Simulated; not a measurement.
CaBr₂: field gradients at two levels of theory

Cell: a Materials Project structure (computed, not necessarily an observed phase), whose atoms a relaxation with PBE at fixed cell left in place.

Space group P4_2/mnm (No. 136); a = 6.8081, c = 4.3799 Å.

| site | Wyckoff | site symmetry | x | y | z |
| --- | --- | --- | --- | --- | --- |
| Ca | 2a | m.mm | 0.0000 | 0.0000 | 0.0000 |
| Br | 4f | m.2m | 0.8023 | 0.1977 | 0.5000 |

One atom of each set is listed.

First run. Level of theory: DFT, PBE, plane waves and PAW, scalar-relativistic, 420 eV cutoff, Γ-centred 5×5×8 k-points, Fermi–Dirac smearing 0.01 eV.

```json
{"site": "Ca", "V_zz (10²¹ V/m²)": "-0.63", "η": "0.24"}
{"site": "Br", "V_zz (10²¹ V/m²)": "-12.35", "η": "0.50"}
```

Second run. The same atoms and settings, except that the functional is r2SCAN and the cutoff is 500 eV.

Problem. What does the second run give?

Solution. 

```csv
site,V_zz,η,change of V_zz
Ca,-0.62,0.27,+0.01
Br,-11.26,0.46,+1.09
```

The largest change of V_zz is on Br, from -12.35 to -11.26. In per cent, |V_zz| changes by -3 on Ca, -9 on Br (all sites that start above 0.5).

Timing: of two timed runs behind this (inputs of 6 atoms), the shorter took 44 s of wall time and the longer 56 s, on one thread of Arm Neoverse N1. Launch command: `dft run input.yaml --threads 1 --pin off --max-ram 3072MiB --backend cpu --events-out ev --progress --plain --runs-dir out`. The hosts were shared, so the times are rough. The program was a development build.
